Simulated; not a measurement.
Crystal: GaN.

```xyz
4
Lattice="3.1800 0.0000 0.0000 -1.5900 2.7540 0.0000 0.0000 0.0000 5.1660" Properties=species:S:1:pos:R:3 pbc="T T T"
Ga    1.5900    0.9180    2.5830
Ga    0.0000    1.8360    0.0000
N     1.5900    0.9180    4.5203
N     0.0000    1.8360    1.9373
```

Base run:

| Quantity | Value |
| --- | --- |
| Program | unnamed code |
| Functional | PBE |
| Potentials or basis | all-electron LAPW, scalar-relativistic |
| Cutoff | 428 eV |
| Density cutoff | 1713 eV |
| Basis error allowed | 0.001 eV/atom |
| k mesh | 10 × 10 × 5 |
| Occupations | fermi-dirac, width 0.05 eV |
| Spin | no spin polarisation |

Its results: band gap on the k mesh 1.98 eV, direct; pressure 7.2 GPa; largest force 0.136 eV/Å.

**Question.** The run is repeated on the same cell with these changes: functional from PBE to r2SCAN; basis error allowed from 0.001 eV/atom to 0.002 eV/atom. What comes out?

**Answer.** Band gap on the k mesh 2.40 eV, direct; pressure 1.2 GPa; largest force 0.142 eV/Å.

Caveats: an odd mesh through Γ misses points on the zone boundary, where band edges often lie (some runs).

Not every run made on this cell is shown here.

Wall times with 4 atoms in the input: PBE single point, 33 s; r2SCAN band structure, 39 s. They ran on 2 threads of Arm Neoverse V1. The times give a sense of scale, and aren't a controlled comparison. The hosts were shared, so the times are rough. The program was a development build.
